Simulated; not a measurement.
InRh under changes of volume

One of the cells (16.323 Å³/atom); the others are scaled copies at fixed shape and fractional positions:

```
In Rh
1.0
     3.19600    0.00000    0.00000
     0.00000    3.19600    0.00000
     0.00000    0.00000    3.19600
In Rh
1 1
Cartesian
  1.5980 1.5980 1.5980
  0.0000 0.0000 0.0000
```

```yaml
Program: an electronic-structure code
Functional: PBEsol
Potentials_or_basis: all-electron LAPW, scalar-relativistic
Cutoff: 263 eV (chosen from the basis error)
Basis_error_allowed: 0.001 eV/atom
k_mesh: 8 × 8 × 8
Occupations: fermi-dirac, width 0.05 eV
Spin: no spin polarisation
```

```csv
volume (Å³/atom),energy over the lowest point (meV/atom),pressure (GPa)
15.343,27.98,11.1
15.670,10.20,6.5
15.996,?,?
16.323,0.00,-1.1
16.649,5.67,-4.3
16.976,17.42,-7.1
17.302,34.51,-9.6
```

Problem. What does the run at 15.996 Å³/atom give?

Solution. Energy over the lowest point 1.22 meV/atom; pressure 2.5 GPa.

Worked out: A Birch-Murnaghan fit of order 3 (a polynomial in V^(-2/3)) to the other rows has its minimum at 16.21 Å³/atom with B0 = V·E''(V) = 174 GPa and B' = 5.1. It gives 1.23 meV/atom at 15.996 Å³/atom, against the run's 1.22, and -dE/dV = 2.4 GPa, against 2.5.

Energies are extrapolated to zero smearing.

Timing: 7 timed runs behind this (PBEsol single point; inputs of 2 atoms) took 11 to 17 s of wall time each (median 11 s), on one thread of Intel Xeon at 2.7 GHz. Launch command: `dft run input.yaml --threads 1 --pin off --max-ram 3072MiB --backend cpu --events-out ev --progress --plain --runs-dir out`. The hosts were shared with other jobs. The program was a development build.
